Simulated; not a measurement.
LuNiC2: the effect of fixed moment

Crystal: LuNiC2.

```
Lu Ni C
1.0
     3.44770    0.00000    0.00000
     0.00000    2.22836    2.95700
     0.00000   -2.22836    2.95700
Lu Ni C
1 1 2
Direct
  0.00000 0.99823 0.99823
  0.50000 0.38891 0.38891
  0.50000 0.54479 0.85307
  0.50000 0.85307 0.54479
```

The cell is a database's computed one.

Alike in all runs:

```yaml
Program: an electronic-structure code
Task: single point
Functional: PBEsol
Potentials_or_basis: built-in PAW
Cutoff: "420 eV (not typed: the program's choice for these potentials)"
k_mesh: 7 × 6 × 6
Occupations: fermi-dirac, width 0.05 eV
```

| fixed moment | spin | starting moments | energy over the lowest run (meV/atom) | pressure (GPa) | largest force (eV/Å) |
| --- | --- | --- | --- | --- | --- |
| 0 | collinear spin, program default start | - | 0.0 | -2.4 | 0.14 |
| 0.2 | collinear spin, ferromagnetic start | [0.0, 0.2, 0.0, 0.0] μB | 5.3 | -2.3 | 0.15 |
| 0.5 | collinear spin, ferromagnetic start | [0.0, 0.5, 0.0, 0.0] μB | 26.2 | -2.0 | 0.19 |
| 0.8 | collinear spin, ferromagnetic start | [0.0, 0.8, 0.0, 0.0] μB | 63.2 | -1.6 | 0.31 |
| 1 | collinear spin, ferromagnetic start | [0.0, 1.0, 0.0, 0.0] μB | ? | ? | ? |
| 1.2 | collinear spin, ferromagnetic start | [0.0, 1.2, 0.0, 0.0] μB | 145.0 | -0.4 | 0.50 |
| 1.5 | collinear spin, ferromagnetic start | [0.0, 1.5, 0.0, 0.0] μB | 226.1 | 0.5 | 0.71 |
| 2 | collinear spin, ferromagnetic start | [0.0, 2.0, 0.0, 0.0] μB | 388.4 | 2.9 | 1.21 |

Task: What does the run with fixed moment 1 give?

Result: Energy over the lowest run 100.6 meV/atom; pressure -1.0 GPa; largest force 0.42 eV/Å.

Worked out: A parabola through the other rows of the energy over the lowest run, of slope 195 meV/atom per unit of fixed moment there, gives 101.5 meV/atom, against the run's 100.6. A parabola through the other rows of the pressure, of slope 2.63 GPa per unit of fixed moment there, gives -1.1 GPa, against the run's -1.0. A parabola through the other rows of the largest force, of slope 0.529 eV/Å per unit of fixed moment there, gives 0.39 eV/Å, against the run's 0.42.

Caveats: the total moment is fixed, so each spin has its own Fermi level; the PAW data sets come from PBE, with cores solved anew for the run's functional, which leaves a small shift of forces and pressure; the thresholds are loose for stress; forces of over 1 eV/Å show positions far from the minimum, so gaps and moduli don't describe the material at rest (some runs).

Run times: 8 timed runs behind this (PBEsol single point; inputs of 4 atoms) needed 2.2 to 5.7 s of wall time each (median 5.1 s), on 2 threads of AMD EPYC 9R45 (Zen 5). Launch command: `dft run input.yaml --threads 2 --pin off --max-ram 5632MiB --backend cpu --events-out ev --progress --plain --runs-dir out`. The hosts were shared, so the times are rough. The program was a development build.
